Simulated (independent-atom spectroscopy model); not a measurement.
# K₂HgO₂: calculated X-ray and electron spectroscopy data

Density 4.82 g/cm³ (from a cell in the Crystallography Open Database); formula mass 311 g/mol; mass fractions K 25.2 %, Hg 64.5 %, O 10.3 %.

**Electron-excited X-ray lines.** Simulated for a thin foil from relativistic binary-encounter-Bethe cross sections with tabulated yields, Coster-Kronig feeding and branching; no absorption or detector response. Only a fixed set of main lines is modelled (Kα, Kβ; from Sc Lℓ, Lη, Lα, Lβ1-4,6,15, Lγ1-3; from Gd Mα and Mβ, which are rough), and Siegbahn partners within 80 eV are merged at their weighted mean. Lines under 0.5 % are left out.

Conditions: 300 keV beam, spectrum up to 20 keV.

| energy (keV) | assignment | relative intensity |
| --- | --- | --- |
| 0.525 | O Kα1,2 | 50.2 |
| 2.195 | Hg Mα1,2 | 79.1 |
| 2.281 | Hg Mβ | 42.2 |
| 3.313 | K Kα1,2 | 100.0 |
| 3.590 | K Kβ1,3 | 11.6 |
| 8.722 | Hg Lℓ | 2.8 |
| 9.899 | Hg Lα2 | 5.5 |
| 9.989 | Hg Lα1 | 48.8 |
| 10.647 | Hg Lη | 0.52 |
| 11.481 | Hg Lβ6 | 0.68 |
| 11.561 | Hg Lβ4 | 2.5 |
| 11.824 | Hg Lβ1 | 19.3 |
| 11.923 | Hg Lβ2,15 | 10.2 |
| 11.992 | Hg Lβ3 | 2.8 |
| 13.830 | Hg Lγ1 | 3.9 |
| 14.158 | Hg Lγ2 | 0.64 |
| 14.262 | Hg Lγ3 | 0.78 |

**Photon attenuation.** Mixture-rule values, computed from tabulated elemental coefficients (Elam et al. 2002): photoabsorption, coherent and incoherent scattering.

```
hν (keV)  μ/ρ (cm²/g)  half-value layer (mm)  photo (%)  coherent (%)  incoherent (%)
    5.04        567.4                0.00253       99.0           1.0             0.0
   8.048        173.6                0.00828       97.6           2.4             0.0
    11.3        72.40                 0.0199       95.7           4.2             0.1
      20        55.28                 0.0260       97.0           2.8             0.2
    28.1        22.79                 0.0631       95.1           4.4             0.5
      80        1.557                  0.924       79.5          13.0             7.5
   122.1        2.121                  0.678       90.1           4.7             5.2
     150        1.286                   1.12       86.3           5.3             8.3
     300       0.2856                   5.03       62.0           6.8            31.2
     356       0.2125                   6.77       53.8           6.6            39.6
```

**Photoelectron survey.** Simulated without chemical shifts from Dirac-Slater cross sections, dipole angular factors and TPP-2M paths; analyser transmission is flat. The TPP-2M gap parameter is set to 0, which shortens the paths if the solid is an insulator. Listed are full shells bound by more than 14 eV, with kinetic energy above 150 eV and area above 1 % of the strongest (a doublet is listed only if both partners pass the cuts on binding and kinetic energy, and then whole if its stronger partner passes 1 %); Auger lines and the 2s levels of N, O and F are left out, and shallow levels are bands in real solids.

Conditions: photon energy 1486.7 eV, 90° between source and analyser.

| binding energy (eV) | assignment | relative intensity |
| --- | --- | --- |
| 18.3 | K 3p | 7.3 |
| 34.8 | K 3s | 6.5 |
| 64.5 | Hg 5p3/2 | 12.2 |
| 83.1 | Hg 5p1/2 | 5.1 |
| 99.9 | Hg 4f7/2 | 97.4 |
| 104.0 | Hg 4f5/2 | 76.5 |
| 127.0 | Hg 5s | 5.3 |
| 294.6 | K 2p3/2 | 45.4 |
| 297.3 | K 2p1/2 | 23.3 |
| 358.8 | Hg 4d5/2 | 100.0 |
| 378.2 | Hg 4d3/2 | 66.0 |
| 378.6 | K 2s | 43.2 |
| 532.0 | O 1s | 48.4 |
| 576.6 | Hg 4p3/2 | 43.9 |
| 680.2 | Hg 4p1/2 | 14.1 |
| 802.2 | Hg 4s | 12.5 |

**Electron mean free paths.** Calculated: TPP-2M for λ, Dirac partial waves of free atoms for elastic scattering, and the effective attenuation length L = λ(1 − 0.738 ω), ω being the single-scattering albedo. The TPP-2M gap parameter is set to 0, which shortens the paths if the solid is an insulator. Both formulas are extrapolated above 2 keV.

TPP-2M valence count per formula unit: 26; free-electron plasmon energy 18.3 eV.

| energy (eV) | inelastic λ (nm) | elastic (nm) | transport (nm) | albedo | attenuation length (nm) |
| --- | --- | --- | --- | --- | --- |
| 300 | 0.890 | 0.691 | 2.86 | 0.238 | 0.734 |
| 700 | 1.60 | 1.17 | 6.07 | 0.209 | 1.35 |
| 1000 | 2.09 | 1.44 | 8.73 | 0.193 | 1.79 |
| 1200 | 2.41 | 1.61 | 10.7 | 0.183 | 2.08 |
| 1240 | 2.47 | 1.64 | 11.1 | 0.181 | 2.14 |
| 2000 | 3.60 | 2.20 | 19.5 | 0.155 | 3.19 |
| 7530 | 10.7 | 5.32 | 120 | 0.082 | 10.1 |
| 8000 | 11.3 | 5.54 | 131 | 0.079 | 10.6 |
